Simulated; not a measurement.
A (001) slab of Ca₂As (I4/mmm (No. 139)), 10 planes, outer planes Ca (top) and As (bottom), with 12 atoms (Ca8As4) in a surface cell of A = 20.898 Å², as cut from the bulk:

```yaml
crystal:
  lattice:
    - [4.57148, 0.00000, 0.00000]
    - [0.00000, 4.57148, 0.00000]
    - [0.00000, 0.00000, 28.72992]
  atoms:
    - { symbol: As, position: [0.00000, 0.00000, 0.26105] }
    - { symbol: Ca, position: [0.50000, 0.50000, 0.28593] }
    - { symbol: Ca, position: [0.00000, 0.00000, 0.36398] }
    - { symbol: As, position: [0.50000, 0.50000, 0.38885] }
    - { symbol: Ca, position: [0.00000, 0.50000, 0.46295] }
    - { symbol: Ca, position: [0.50000, 0.00000, 0.46295] }
    - { symbol: As, position: [0.50000, 0.50000, 0.53705] }
    - { symbol: Ca, position: [0.00000, 0.00000, 0.56192] }
    - { symbol: Ca, position: [0.50000, 0.50000, 0.63997] }
    - { symbol: As, position: [0.00000, 0.00000, 0.66485] }
    - { symbol: Ca, position: [0.50000, 0.00000, 0.73895] }
    - { symbol: Ca, position: [0.00000, 0.50000, 0.73895] }
```

These are results of DFT PBE, scalar-relativistic, plane waves, PAW, not measurements. Cutoff 420 eV; k points 8×8×1 on the computed 12-atom cell (Γ-centred); Gaussian smearing, width 0.10 eV; no spin polarisation. A dipole correction removes the field between periodic images along c.

Against the same 12 atoms in the bulk, the slab as cut lies 3.423 eV higher and the relaxed slab 3.154 eV higher.

Q: Work out the surface energy before and after relaxation.

A: The slab has two faces, so γ = (E_slab − N·E_bulk)/(2A), the mean of both. As cut: 3.423/(2 × 20.898) = 0.0819 eV/Å², and 1 eV/Å² = 16.02 J/m², so γ = 1.31 J/m². Relaxed: 3.154/(2 × 20.898) = 0.0755 eV/Å² = 1.21 J/m². Relaxation recovers 8 % of the cost of cutting.

Q: What is the ideal work of this cut, per area?

A: Griffith's ideal work is 2γ: 2.62 J/m² if the new faces stay rigid, 2.42 J/m² if they relax. Other cuts parallel to this plane can cost less. One thickness was run, 10 planes, so γ can still shift with it.

Wall time of the runs, where recorded: PBE single point (2 runs, 6 to 12 atoms), 26 to 59 s each; PBE cell relaxation (6 atoms), 5.1 min; PBE relaxation (12 atoms), 7.5 min. They ran on one thread of Intel Xeon Platinum 8375C (Ice Lake), where recorded. The times give a sense of scale, and aren't a controlled comparison. Some hosts were shared, and the program was a development build.
